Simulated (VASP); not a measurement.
# HfO2 (Fm-3m) in VASP: further runs

The runs below take HfO2 through relaxation of cell and atoms, with PBE+D3(BJ), PBEsol, HSE06, r2SCAN.

Program: VASP 6.6.1. These are calculated values, not measurements. Logs are shortened: lines on timing, memory, paths and dates and some standing lists are left out, and cuts for length are marked.

**1. The crystal as given**

Symmetry: Fm-3m, No. 225, cubic system. Conventional cell: a = 5.047 Å, b = 5.047 Å, c = 5.047 Å, α = 90.00°, β = 90.00°, γ = 90.00°. Hf (site symmetry m-3m) is surrounded by 8 O at 2.19 Å. Around O (site symmetry -43m) lie 4 Hf at 2.19 Å.

Measurements of this composition are mostly on another form, of space group No. 14.

**2. Relaxation of cell and atoms, PBE+D3(BJ)**

INCAR reads:

```
PREC = Accurate ; ENCUT = 600
EDIFF = 1E-7 ; ISMEAR = 0
SIGMA = 0.03 ; LREAL = False
LASPH = True ; NELM = 80
ALGO = Normal ; ISIF = 3
LWAVE = False ; LCHARG = False
GGA = PE ; IVDW = 12
IBRION = 2 ; NSW = 90
EDIFFG = -0.005
```

KPOINTS reads:

```
regular mesh
0
Gamma
  10 10 10
```

POSCAR reads:

```
HfO2                                    
1.0
    0.0000000000      2.5233439420      2.5233439420
    2.5233439420      0.0000000000      2.5233439420
    2.5233439420      2.5233439420      0.0000000000
  Hf              O             
     1     2
Direct
     0.0000000000000000    0.0000000000000000    0.0000000000000000
     0.2500000000000000    0.2500000000000000    0.2500000000000000
     0.7500000000000000    0.7500000000000000    0.7500000000000000
```

Potentials or basis: VASP PAW PBE potentials, release 64 (Hf_pv, O).

Started as:

```bash
$ cat potpaw_PBE.64/Hf_pv/POTCAR potpaw_PBE.64/O/POTCAR > POTCAR
$ mpirun -np 1 vasp_std > vasp.out
```

OUTCAR:

```text
PREC = Accurate
   ENCUT = 600
   EDIFF = 1E-7
   ISMEAR = 0
   LREAL = False
   LASPH = True
   NELM = 80
   ISIF = 3
   GGA = PE
   IVDW = 12
   IBRION = 2
   NSW = 90
   EDIFFG = -0.005
 IVDW          = 12

 ion  position               nearest neighbor table
   1  0.000  0.000  0.000-   3 2.19   3 2.19   3 2.19   2 2.19   3 2.19   2 2.19   2 2.19   2 2.19

   2  0.250  0.250  0.250-   1 2.19   1 2.19   1 2.19   1 2.19
   3  0.750  0.750  0.750-   1 2.19   1 2.19   1 2.19   1 2.19

  LATTYP: Found a face centered cubic cell.
 ALAT       =     5.0466878840

  Lattice vectors:

 A1 = (   0.0000000000,   2.5233439420,   2.5233439420)
 A2 = (   2.5233439420,   0.0000000000,   2.5233439420)
 A3 = (   2.5233439420,   2.5233439420,   0.0000000000)

Analysis of symmetry for initial positions (statically):
=====================================================================
 Subroutine PRICEL returns:
 Original cell was already a primitive cell.

 Routine SETGRP: Setting up the symmetry group for a
 face centered cubic supercell.

 Subroutine GETGRP returns: Found 48 space group operations
 (whereof 48 operations were pure point group operations)
 out of a pool of 48 trial point group operations.

The static configuration has the point symmetry O_h .

Analysis of symmetry for dynamics (positions and initial velocities):
=====================================================================
 Subroutine PRICEL returns:
 Original cell was already a primitive cell.

 Routine SETGRP: Setting up the symmetry group for a
 face centered cubic supercell.

 Subroutine GETGRP returns: Found 48 space group operations
 (whereof 48 operations were pure point group operations)
 out of a pool of 48 trial point group operations.

The dynamic configuration has the point symmetry O_h .

 Subroutine INISYM returns: Found 48 space group operations
 (whereof 48 operations are pure point group operations),
 and found     1 'primitive' translations

----------------------------------------------------------------------------------------

                                     Primitive cell

  volume of cell :      32.1336

  direct lattice vectors                    reciprocal lattice vectors
     0.000000000  2.523343942  2.523343942    -0.198149761  0.198149761  0.198149761
     2.523343942  0.000000000  2.523343942     0.198149761 -0.198149761  0.198149761
     2.523343942  2.523343942  0.000000000     0.198149761  0.198149761 -0.198149761

  length of vectors
     3.568547225  3.568547225  3.568547225     0.343205454  0.343205454  0.343205454

  position of ions in fractional coordinates (direct lattice)
     0.000000000  0.000000000  0.000000000
     0.250000000  0.250000000  0.250000000
     0.750000000  0.750000000  0.750000000

  ion indices of the primitive-cell ions
   primitive index   ion index
                 1           1
                 2           2
                 3           3

----------------------------------------------------------------------------------------

 KPOINTS: regular mesh

Automatic generation of k-mesh.
 Grid dimensions read from file:
 generate k-points for:   10   10   10

 Generating k-lattice:

  Cartesian coordinates                     Fractional coordinates (reciprocal lattice)
    -0.019814976  0.019814976  0.019814976     0.100000000  0.000000000  0.000000000
     0.019814976 -0.019814976  0.019814976     0.000000000  0.100000000  0.000000000
     0.019814976  0.019814976 -0.019814976     0.000000000  0.000000000  0.100000000

  Length of vectors
     0.034320545  0.034320545  0.034320545

  Shift w.r.t. Gamma in fractional coordinates (k-lattice)
     0.000000000  0.000000000  0.000000000

 Subroutine IBZKPT returns following result:
 ===========================================

 Found     47 irreducible k-points:

 Following reciprocal coordinates:
            Coordinates               Weight
  0.000000  0.000000  0.000000      1.000000
  0.100000  0.000000  0.000000      8.000000
  0.200000  0.000000  0.000000      8.000000
  0.300000  0.000000  0.000000      8.000000
  0.400000  0.000000  0.000000      8.000000
  0.500000  0.000000  0.000000      4.000000
[... 16 lines left out ...]
  0.300000  0.300000  0.000000      6.000000
  0.400000  0.300000  0.000000     24.000000
 [... further k-points ...]
   k-points           NKPTS =     47   k-points in BZ     NKDIM =     47   number of bands    NBANDS=     15
   number of dos      NEDOS =    301   number of ions     NIONS =      3
   total plane-waves  NPLWV =  27000
   dimension x,y,z NGX =    30 NGY =   30 NGZ =   30
   dimension x,y,z NGXF=    60 NGYF=   60 NGZF=   60
   ions per type =               1   2
   NGX,Y,Z   is equivalent  to a cutoff of  13.98, 13.98, 13.98 a.u.
   NGXF,Y,Z  is equivalent  to a cutoff of  27.95, 27.95, 27.95 a.u.
 SYSTEM =  unknown system
   PREC   = accura    normal or accurate (medium, high low for compatibility)
   ISTART =      0    job   : 0-new  1-cont  2-samecut
   ICHARG =      2    charge: 1-file 2-atom 10-const
   ISPIN  =      1    spin polarized calculation?
   LNONCOLLINEAR =      F non collinear calculations
   LSORBIT =      F    spin-orbit coupling
   LASPH  =      T    aspherical Exc in radial PAW
   ENCUT  =  600.0 eV  44.10 Ry    6.64 a.u.   7.13  7.13  7.13*2*pi/ulx,y,z
   NELM   =     80;   NELMIN=  2; NELMDL= -5     # of ELM steps
   EDIFF  = 0.1E-06   stopping-criterion for ELM
   LREAL  =      F    real-space projection
   EDIFFG = -.5E-02   stopping-criterion for IOM
   NSW    =     90    number of steps for IOM
   IBRION =      2    ionic relax: 0-MD 1-quasi-New 2-CG
   NFREE  =      1    steps in history (QN), initial steepest desc. (CG)
   ISIF   =      3    stress and relaxation
   ISYM   =      2    0-nonsym 1-usesym 2-fastsym
   POTIM  = 0.5000    time-step for ionic-motion
   TEBEG  =    0.0;   TEEND  =   0.0 temperature during run
   PSTRESS=    0.0 pullay stress
   NELECT =      22.0000    total number of electrons
   NUPDOWN=      -1.0000    fix difference up-down
   EMIN   =  10.00;   EMAX   =-10.00  energy-range for DOS
   EFERMI =   0.00;   METHOD = LEGACY
   ISMEAR =     0;   SIGMA  =   0.03  broadening in eV -4-tet -1-fermi 0-gaus
   EFERMI_NEDOS =   21; number of points for ismear=-14 and -15
   IALGO  =     38    algorithm
   IMIX   =      4    mixing-type and parameters
     AMIX     =   0.40;   BMIX     =  1.00
     AMIX_MAG =   1.60;   BMIX_MAG =  1.00
  volume/ion in A,a.u.               =      10.71        72.28
  Fermi-wavevector in a.u.,A,eV,Ry     =   1.442877  2.726642 28.325883  2.081894
  Thomas-Fermi vector in A             =   2.561348
   LORBIT       =      0    0 simple, 1 ext, 2 COOP (PROOUT), +10 PAW based schemes
   GGA     = PE    functional components
   LHFCALC =     F    Hartree Fock is set to
   AEXX    =    0.0000 exact exchange contribution
   IVDW    =    12    specifies the selected vdW correction
   LEPSILON=     F    determine dielectric tensor
   LRPA    =     F    only Hartree local field effects (RPA)
 conjugate gradient relaxation of ions
 non-spin polarized calculation
 Gauss-broadening in eV      SIGMA  =   0.03
  energy-cutoff  :      600.00
  volume of cell :       32.13
 maximum number of plane-waves:      1090
 NGX is ok and might be reduce to    30
   NGX = 15   NGY = 15   NGZ = 15

--------------------------------------- Ionic step        1  -------------------------------------------

 number of electron      21.9999999 magnetization

 Free energy of the ion-electron system (eV)
  ---------------------------------------------------
  ext. energy  EPLUGINS =         0.00000000
  ---------------------------------------------------
  free energy    TOTEN  =       -30.24701950 eV

  energy without entropy =      -30.24701950  energy(sigma->0) =      -30.24701950

------------------------ aborting loop because EDIFF is reached ----------------------------------------

 Edisp (eV)   -0.72917

 E8    (eV) :    -0.3185

  FORCE on cell =-STRESS in cart. coord.  units (eV):
  Direction    XX          YY          ZZ          XY          YZ          ZX
  --------------------------------------------------------------------------------------
  -------------------------------------------------------------------------------------
  Total      -0.02114    -0.02114    -0.02114    -0.00000     0.00000    -0.00000
  in kB      -1.05387    -1.05387    -1.05387    -0.00000     0.00000    -0.00000
  external pressure =       -1.05 kB  Pullay stress =        0.00 kB
[... 63 lines left out ...]
  energy  without entropy=      -30.9761886478  energy(sigma->0) =      -30.97618865

--------------------------------------- Ionic step        3  -------------------------------------------

 number of electron      21.9999999 magnetization

 Free energy of the ion-electron system (eV)
  ---------------------------------------------------
  ext. energy  EPLUGINS =         0.00000000
  ---------------------------------------------------
  free energy    TOTEN  =       -30.24667709 eV

  energy without entropy =      -30.24667709  energy(sigma->0) =      -30.24667709

 E-fermi :   4.5375     XC(G=0): -11.9148

 val. band max:        4.4000793085   @ k =   0.5000   0.5000   0.0000
 cond. band min:       8.2418360947   @ k =   0.5000   0.5000   0.0000
 fundamental gap:      3.8417567862
 Fermi energy:         4.5375195672

 k-point     1 :       0.0000    0.0000    0.0000
  band No.  band energies     occupation
      1     -25.2198      2.00000
      2     -25.2198      2.00000
      3     -25.2198      2.00000
      4     -14.4209      2.00000
      5     -11.3170      2.00000
      6      -1.0305      2.00000
      7      -1.0305      2.00000
      8      -1.0305      2.00000
      9       3.7864      2.00000
     10       3.7864      2.00000
     11       3.7864      2.00000
     12       8.3172      0.00000
     13       8.3172      0.00000
     14      10.3533      0.00000
     15      15.0041      0.00000
[... 397 lines left out ...]
 k-point    24 :       0.4000    0.3000    0.0000
  band No.  band energies     occupation
      1     -25.6123      2.00000
      2     -25.3388      2.00000
      3     -25.3209      2.00000
      4     -12.7064      2.00000
      5     -12.3986      2.00000
      6      -1.1112      2.00000
      7       0.2545      2.00000
      8       0.2618      2.00000
      9       2.9348      2.00000
     10       3.2772      2.00000
     11       3.2945      2.00000
     12       8.7383      0.00000
     13       9.5445      0.00000
     14      12.2522      0.00000
     15      12.6724      0.00000

 [... further k-points ...]

------------------------ aborting loop because EDIFF is reached ----------------------------------------

 Edisp (eV)   -0.72952

 E8    (eV) :    -0.3187

  FORCE on cell =-STRESS in cart. coord.  units (eV):
  Direction    XX          YY          ZZ          XY          YZ          ZX
  --------------------------------------------------------------------------------------
  -------------------------------------------------------------------------------------
  Total       0.00289     0.00289     0.00289    -0.00000    -0.00000     0.00000
  in kB       0.14395     0.14395     0.14395    -0.00000    -0.00000     0.00000
  external pressure =        0.14 kB  Pullay stress =        0.00 kB
[... 18 lines left out ...]
  FREE ENERGIE OF THE ION-ELECTRON SYSTEM (eV)
  ---------------------------------------------------
  free  energy   TOTEN  =       -30.9761975223 eV

  energy  without entropy=      -30.9761975223  energy(sigma->0) =      -30.97619752

 reached required accuracy - stopping structural energy minimisation
```

It took 1.8 min on 1 thread of Intel Xeon Platinum 8375C at 2.90GHz (Ice Lake), shared host; peak memory 0.2 GiB.

Results:

| Quantity | Value |
| --- | --- |
| Free energy | -30.9762 eV |
| Relaxed volume | 10.71 Å³/atom |
| Relaxed cell | a = 3.568 Å, b = 3.568 Å, c = 3.568 Å, α = 60.00°, β = 60.00°, γ = 60.00° |
| Space group after relaxing (to 0.05 Å) | Fm-3m (No. 225) |
| Energy gained by relaxing | 0.0 meV/atom |
| Ionic steps | 3 |
| Pressure after relaxing | 0.0 GPa |
| Band gap on the k mesh | 3.84 eV, direct |
| Dispersion energy per atom | -0.243 eV |

Final structure:
```cif
data_structure
_symmetry_space_group_name_H-M 'P 1'
_symmetry_Int_Tables_number 1
_cell_length_a 3.5680
_cell_length_b 3.5680
_cell_length_c 3.5680
_cell_angle_alpha 60.000
_cell_angle_beta 60.000
_cell_angle_gamma 60.000
_cell_volume 32.12
loop_
_atom_site_label
_atom_site_type_symbol
_atom_site_fract_x
_atom_site_fract_y
_atom_site_fract_z
_atom_site_occupancy
Hf1 Hf 0.00000 0.00000 0.00000 1
O1 O 0.25000 0.25000 0.25000 1
O2 O 0.75000 0.75000 0.75000 1
```

Levels at points of the mesh, in eV from the valence-band top:
```csv
k point,band 7,band 8,band 9,band 10,band 11,band 12,band 13,band 14,band 15
"(0.00, 0.00, 0.00)",-5.43,-5.43,-0.61,-0.61,-0.61,3.92,3.92,5.95,10.60
"(0.50, 0.00, 0.00)",-4.38,-3.06,-2.76,-1.85,-1.85,4.66,4.66,7.12,9.11
"(0.50, 0.50, 0.00)",-3.49,-3.49,-1.55,-1.55,0.00,3.84,5.58,6.77,8.29
```

Caveat: spin-orbit coupling is left out, which moves the levels of the heavy elements.

[end of part 1 of 3]
